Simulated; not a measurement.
# SnO2: the effect of functional

The system is SnO2.

```
Sn O
1.0
     0.00000    2.52160    2.52160
     2.52160    0.00000    2.52160
     2.52160    2.52160    0.00000
Sn O
1 2
Direct
  0.00000 0.00000 0.00000
  0.75000 0.75000 0.75000
  0.25000 0.25000 0.25000
```

Measurements of this composition are mostly on another form, of space group No. 136.

The cell isn't the ideal one: volume scaled by 0.94.

Alike in all runs:

| Property | Result |
| --- | --- |
| Program | unnamed code |
| Task | single point |
| Potentials or basis | all-electron LAPW, scalar-relativistic |
| Basis error allowed | 0.002 eV/atom |
| k mesh | 9 × 9 × 9 |
| Occupations | fermi-dirac, width 0.05 eV |
| Spin | no spin polarisation |

```csv
functional,cutoff,gap on the mesh (eV),pressure (GPa)
LDA,332 eV (chosen from the basis error),0.41,-0.4
PBEsol,332 eV (chosen from the basis error),?,?
r2SCAN,333 eV (chosen from the basis error),1.09,3.3
```

**Question.** What does the run with functional PBEsol give?

**Answer.** gap on the mesh 0.44 eV; pressure 5.3 GPa.

Caveats: spin-orbit coupling is left out, which moves the levels of the heavy elements; an odd mesh through Γ misses points on the zone boundary, where band edges often lie.

Wall times with 3 atoms in the input: PBEsol single point, 4 s; LDA single point, 4.5 s; r2SCAN single point, 8.5 s. They ran on 2 threads of AMD EPYC 7R13 (Zen 3). The times give a sense of scale, and aren't a controlled comparison. The hosts were shared, so the times are rough. The program was a development build.
